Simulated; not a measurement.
# Gd2In with scf.occupations, scf.max_iter changed

Computed with a plane-wave PAW code (scalar-relativistic, PAW set soft_2): PBE, collinear spin, 420 eV cutoff, k-mesh 9×9×6. These are the settings of the reference run.

Cell:

```
CELL_PARAMETERS angstrom
5.45354 0.00000 0.00000
-2.72677 4.72290 0.00000
0.00000 0.00000 6.80297
ATOMIC_POSITIONS crystal
Gd 0.33333 0.66667 0.75000
Gd 0.66667 0.33333 0.25000
Gd 0.00000 0.00000 0.00000
Gd 0.00000 0.00000 0.50000
In 0.33333 0.66667 0.25000
In 0.66667 0.33333 0.75000
```

The reference run of this cell is solved again as a single point with these keys changed:

| key | reference run | changed run |
| --- | --- | --- |
| scf.occupations | {method: gaussian, width: 0.05} | not typed |
| scf.max_iter | not typed | 80 |

Does this change matter?

It is refused before the calculation starts. Message: Error: YAML parse error: `scf.occupations.method` is required: fixed only where the cell keeps a band gap throughout the run, explicit beside scf.occupations.values (under evaluate: without them), else a smearing such as fermi_dirac (scf.occupations.width is optional; its entry in the input reference gives the default)
